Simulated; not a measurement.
# SiC (Moissanite 3C) (F-43m): further runs

Aim: see how the results for SiC (Moissanite 3C) move with the level of theory and the settings. Levels: PBE, LDA. Tasks: phonons, elastic constants.

Program: an electronic-structure code. These are calculated values, not measurements. Logs are shortened: lines on timing, memory, paths and dates and some standing lists are left out, and cuts for length are marked.

**Measured values to compare with.**

“Infrared properties of SiC particles”, 1999, arxiv:astro-ph/9903031 quotes, for a bulk crystal of SiC: high-frequency dielectric constant 6.49.

How close the calculation comes is told below.

### Step 1. The structure

It takes space group F-43m (No. 216, cubic). The conventional cell has a = 4.358 Å, b = 4.358 Å, c = 4.358 Å, α = 90.00°, β = 90.00°, γ = 90.00°. Around Si (site symmetry -43m) lie 4 C at 1.89 Å. C (site symmetry -43m) is surrounded by 4 Si at 1.89 Å.

### Step 2. Phonons, PBE

input.yaml reads:

```yaml
crystal:
  lattice:
    - [0.0, 2.179, 2.179]
    - [2.179, 0.0, 2.179]
    - [2.179, 2.179, 0.0]
  atoms:
    - { symbol: Si, position: [0.0, 0.0, 0.0] }
    - { symbol: C, position: [0.75, 0.75, 0.75] }
hamiltonian:
  xc: pbe
  pseudopotentials: { kind: paw }
kpoints:
  mp_grid: { grid: [7, 7, 7] }
scf:
  occupations: { method: fixed }
phonons:
  method: dfpt
  dielectric: true
  rigid_motions: translations
  qmesh: [2, 2, 2]
  temperatures: { t_max: 1000, t_step: 100 }
  qpath:
    path:
      - [[0.0, 0.0, 0.0], [0.5, 0.0, 0.5], [0.5, 0.25, 0.75], [0.375, 0.375, 0.75], [0.0, 0.0, 0.0], [0.5, 0.5, 0.5], [0.625, 0.25, 0.625], [0.5, 0.25, 0.75], [0.5, 0.5, 0.5], [0.375, 0.375, 0.75]]
      - [[0.625, 0.25, 0.625], [0.5, 0.0, 0.5]]
    npoints: 8
```

Potentials or basis: built-in PAW.

On the command line:

```console
> dft run input.yaml --threads 2 --pin off --max-ram 5632MiB --backend cpu --events-out ev --progress --plain --runs-dir out
```

Standard output:

```text
Warning: phonons: the dynamical matrix that this run interpolates holds no multipole term above the dipole-dipole one, and a site of this crystal is no centre of inversion, so its interpolated transverse optical and acoustic branches and sound speeds can stay off near Gamma, and the density of states and the thermodynamics with them. What a run solves at a wave vector of phonons.qpoints, Gamma apart, where the deck admits one, is free of this, and under fd what a larger phonons.supercell samples
Warning: the 7x7x7 k mesh does not hold 7 of the 8 requested q, among them q = (0, 0, -0.5) of phonons.qmesh (the mesh's divisions times q: (0, 0, -3.5)), which it misses. Where each spin channel of the converged state fills one whole number of bands, its own, at every k and k + q (a gapped crystal under scf.occupations.method: fixed, without spin polarisation, is such a state), the run solves such a q all the same, unless at one of those points the solve does not resolve a channel's highest filled band from its lowest empty one, which the run refuses. Under fixed, such a level at k + q alone can be filled evenly and the q solved. (A deck that smears also gets another warning, for the case where the state has partly filled bands and the run refuses instead; the finer mesh named there holds every requested q in both cases.) The frequencies at such a q can be far from converged at a cutoff and a k mesh at which those at every q on the mesh look sound, and no residual printed for that q shows it. By this code's own reading, close to the zone centre a longitudinal mode feels the field of what the charges at that q miss their sum rule by, which dies only as the k mesh converges (phonons.dielectric: true does not show it: what its charges miss the rule by is not the k mesh's). Close to the zone centre an acoustic frequency is small, so that the error which scf.convergence.dr2_threshold leaves can be large beside it, whatever the k mesh. On a coarse k mesh these two do not account for the whole error. At q on the mesh, agreement between cutoffs or with finite displacements says nothing of such a q. Set kpoints.mp_grid.grid to [8, 8, 8] (the nearest finer one of its shape that holds every requested q; a coarser one that holds them is less converged in the k mesh), or request only what the mesh holds: a phonons.qmesh that divides it on every axis, and phonons.qpoints at whole multiples of one over its divisions, as fractions or to nine digits, the zone centre as exact zeros. Or, where the run solves it, keep q and converge basis.ecutwfc and the k mesh at this q itself; a dispersion between mesh points is phonons.qpath's, interpolated from a phonons.qmesh that the k mesh holds. (Under kpoints.mp_grid.kspacing, state the divisions in grid instead.) On the mesh or off it, a q close to the zone centre keeps the error that scf.convergence.dr2_threshold leaves: see that key's entry in the input reference.
Warning: RAYON_NUM_THREADS=2 ignored (pool sized by the plan → 2); use --threads N
Engine: dft, x86_64-unknown-linux-gnu
Pseudopotentials: kind: paw
Pseudopotential: Si, paw, valence charge 4, recommended cutoff 420 eV (normal), Si.paw
Pseudopotential: C, paw, valence charge 4, recommended cutoff 420 eV (normal), C.paw
Functional definition: PBE
  parameter kappa = 0.804
  parameter beta = 0.06672455060314922
  exchange = pbe_x(kappa = kappa, mu = beta*pi^2/3)
  correlation = pbe_c(beta = beta)
Crystal: 2 atoms, lattice volume = 20.692 Å³
Basis set: ecut = 420 eV (smoothed over ±3.0 %; plane waves to 437.0 eV, density to 1747.9 eV), 411 PW (Γ), exchange–correlation on 48×48×48 points (8 copies of the dense FFT grid, shifted against one another)
Bands: 8, of which v1, the nominal top of the filled ones, is band 4 counted from 1 (3 counted from 0)
Symmetry: 24 space group operations
k-points: 64 of 343 (irreducible under 4 space group operations, time reversal used)
Non-local potential: Si, projectors of the file, l = 0: 2, l = 1: 2, l = 2: 2
Non-local potential: C, projectors of the file, l = 0: 2, l = 1: 2, l = 2: 1
PAW form: soft (Blöchl's): semilocal exchange-correlation on the pseudo side does not see the compensation charge
PAW one-centre angular grid: Si, 110 points (default); XC on 64 Gauss nodes
PAW one-centre angular grid: C, 110 points (default); XC on 64 Gauss nodes
Initial density: superposition of atomic densities (neutral atoms: chi_scale 0, normalization atom), corrected by the library's trained network
Initial wavefunctions: pseudopotential atomic-orbital guess
Functional: x = pbe(κ = 0.804, μ = 0.2195149727645171), c = pbe(β = 0.06672455060314922)
SCF iter   1: F=—  HF=-887.153536 eV  |F-HF|=—  |Δ(HF+E_count)|=         —  Δρ=2.11e-3  dr2=9.14e-4  ethr=1.77e-3  ⟨swp⟩=4.8  Hψ=3612  notcnv=0  defer=106
preconditioner: auto → none  [insulator: Δε(μ)=1.576 eV  Ē_g=14.037 eV  n_scr=0 (ndim 8)  ℏωp=23.1 eV  f_vac=0.000  ε∞_Penn≈3.7]
SCF iter   2: F=—  HF=-887.153522 eV  |F-HF|=—  |Δ(HF+E_count)|=   1.40e-5  Δρ=8.10e-4  dr2=8.39e-5  ethr=1.14e-5  ⟨swp⟩=2.5  Hψ=1341  notcnv=0  defer=120
[... 70 lines left out ...]
        3.328492    -0.000000     0.000000
       -0.000000     3.328492    -0.000000
        0.000000    -0.000000     3.328492
  softest optical mode at Γ: 788.14 cm⁻¹; the repairs (sum rule, projections) moved no ω² at Γ by more than (1.72 cm⁻¹)²
  Born effective charges Z* (e; rows j = field, columns β = displacement):
    site 0:
         2.70454   -0.00000    0.00000
         0.00000    2.70454    0.00000
        -0.00000    0.00000    2.70454
    site 1:
        -2.70454    0.00000   -0.00000
        -0.00000   -2.70454   -0.00000
         0.00000   -0.00000   -2.70454
  Z* charge neutrality: 1.387e-2 e pre-enforcement
  solved inside a basis spanned on kpoints, on 8×8×8 k-points, its susceptibility summed on 12×12×12: ε∞ is read to err by 5.3e-2, Z* by 2.5e-2 e (field_mesh: kpoints solves on kpoints); Z* is corrected for what the basis lacks
  optical modes at Γ without the LO–TO term, one row a degenerate level:
      ω (cm⁻¹)  modes    IR ((D/Å)²/amu)
        788.14      3            60.1751
  optical modes at Γ + LO–TO along q̂ = [1.0000, 0.0000, 0.0000]:
      ω (cm⁻¹)  modes    IR ((D/Å)²/amu)
        788.14      2            40.1168
        958.22      1            20.0584
  optical modes at Γ + LO–TO along q̂ = [0.0000, 1.0000, 0.0000]:
      ω (cm⁻¹)  modes    IR ((D/Å)²/amu)
        788.14      2            40.1168
        958.22      1            20.0584
  optical modes at Γ + LO–TO along q̂ = [0.0000, 0.0000, 1.0000]:
      ω (cm⁻¹)  modes    IR ((D/Å)²/amu)
        788.14      2            40.1168
        958.22      1            20.0584
--- Phonons (arbitrary-q DFPT): 3 irreducible q on the 2×2×2 mesh ---
  q = [0.0000, 0.0000, 0.0000] (star 1, of the zone-centre solve; hermiticity 3.31e-10, symmetrization 4.19e-15): -0.00 0.00 0.00 788.14 788.14 788.14
  q = [0.0000, 0.0000, -0.5000] (star 4, 6 solved perturbations on 343 of 343 k-point pairs, because it does not carry the k mesh onto itself; hermiticity 6.96e-9, symmetrization 3.91e-7): 258.03 258.03 609.42 762.01 762.01 827.48
  q = [0.0000, -0.5000, -0.5000] (star 3, 6 solved perturbations on 343 of 343 k-point pairs, because it does not carry the k mesh onto itself; hermiticity 1.99e-9, symmetrization 6.19e-9): 361.18 361.18 630.34 756.78 756.78 816.84
  sum rule: each row above includes the acoustic sum rule's correction from the zone centre's row sums; it moved no ω² by more than (1.72 cm⁻¹)²
  mesh force constants: q→R imaginary residual 2.84e-17; ASR residual 1.308e-4 → 0.000e0 eV/Å²; symmetrization residual 1.066e-14 eV/Å²
  interpolated dispersion: 83 rows × 6 modes
  density of states and harmonic sums: on the 24×24×24 q-mesh, interpolated from the force constants of a 2×2×2 supercell (with the dipole–dipole term)
  largest difference from the sums on the solved wave vectors: F 3.16e-2 eV, S 6.44e-5 and C_V 3.18e-5 eV/K
  zero-point energy: 0.218183 eV/cell   skipped modes (ω ≤ 0): 3   left out of the sums: 3.62e-5 of the cell's modes: C_V's classical limit lies that fraction below 3 k_B per atom; for a crystal, a wire or a layer, F and S can be off by more, and a phonons.interpolated_qmesh denser along its periods is the remedy for the sampling
```

Wall time 40 s (2 threads of Intel Xeon at 2.70GHz, shared host); peak memory 0.5 GiB.

What came out:

```yaml
Free_energy: -887.1536 eV
Band_gap_on_the_k_mesh: 1.60 eV, indirect (least direct gap 4.68 eV)
Electronic_dielectric_tensor_diagonal: 6.96
Born_charges_mean_of_the_diagonal: Si +2.70; C -2.70 e
Highest_phonon_frequency_LO-TO_splitting_left_out: 827 cm⁻¹
Static_dielectric_tensor_diagonal: 10.29
```

Levels at points of the mesh, in eV from the valence-band top:
```
           k point  band 2  band 3  band 4  band 5  band 6  band 7
(0.00, 0.00, 0.00)    0.00    0.00    0.00    6.21    7.31    7.31
```

Phonon frequencies in cm⁻¹ (negative: imaginary):
```tsv
q point	frequencies
(0.000, 0.000, 0.000)	0 0 0 788 788 788
(0.000, 0.000, -0.500)	258 258 609 762 762 827
(0.000, -0.500, -0.500)	361 361 630 757 757 817
```

Electronic dielectric tensor:
```
6.96 0.00 0.00
0.00 6.96 0.00
0.00 0.00 6.96
```

Born effective charge tensors (e):
atom 1, Si
```
2.70 0.00 0.00
0.00 2.70 0.00
0.00 0.00 2.70
```
atom 2, C
```
-2.70  0.00  0.00
 0.00 -2.70  0.00
 0.00  0.00 -2.70
```

Static dielectric tensor, electrons and zone-centre modes:
```
10.29  0.00  0.00
 0.00 10.29  0.00
 0.00  0.00 10.29
```

Caveat: odd divisions of the mesh miss points on the zone boundary, where band edges often lie, so the gap on the mesh can be too wide; the q mesh is small, so phonon branches between its points and thermal values are rough.

(Continued in part 2 of 2.)
